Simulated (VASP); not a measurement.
# Find the fault: AlNi₃, self-consistent run

AlNi₃, P4mm (no. 99), 4 atoms in the cell. PBE; PAW potentials Ni, Al (PBE set).

The run ends normally, but its results are wrong: site moments off by up to 0.258 μB; stress off by up to 0.598 GPa; energy higher by 3.88 meV/atom.

The input:

INCAR:
```
GGA = PE
ISPIN = 2
MAGMOM = 0 0 0 0
LORBIT = 11
ISMEAR = 0
SIGMA = 0.07
LWAVE = F
LCHARG = F
ISIF = 2
PREC = Accurate
LASPH = T
LREAL = F
ALGO = Normal
EDIFF = 1E-6
NELM = 72
GGA_COMPAT = F
ENCUT = 350
LMAXMIX = 4
KPAR = 8
NBANDS = 32
ADDGRID = F
```

KPOINTS:
```
Automatic mesh
0
Gamma
  10 10 11
  0 0 0
```

POSCAR:
```
AlNi3
1.0
    3.5230547267      0.0000000000      0.0000000000
    0.0000000000      3.5230547267      0.0000000000
    0.0000000000      0.0000000000      3.4878241794
Ni Al
3 1
Direct
    0.5000000000      0.5000000000      0.0000000000
    0.5000000000      0.0000000000      0.5000000000
    0.0000000000      0.5000000000      0.5000000000
    0.0000000000      0.0000000000      0.0113537800
```

Commands:
```
cat potpaw_PBE.64/Ni/POTCAR potpaw_PBE.64/Al/POTCAR > POTCAR
mpirun -np 8 vasp_std > vasp.out
```

## Answer

Cause: starting moments all zero.

Changes that mend it:
```
- MAGMOM = 0 0 0 0
+ MAGMOM = 1 1 1 0
```

The faulty run was also given a lower NELM, to keep it short.

The working inputs serve as the yardstick here. Their own meshes and cutoffs needn't be converged.

Wall times with 4 atoms in the input: PBE single point (2 runs), 27 to 32 s each; PBE relaxation, 1.9 h. They ran on 8 MPI ranks of Intel Xeon Platinum 8259CL (Skylake/Cascade Lake). The times give a sense of scale, and aren't a controlled comparison. The hosts were shared with other jobs.
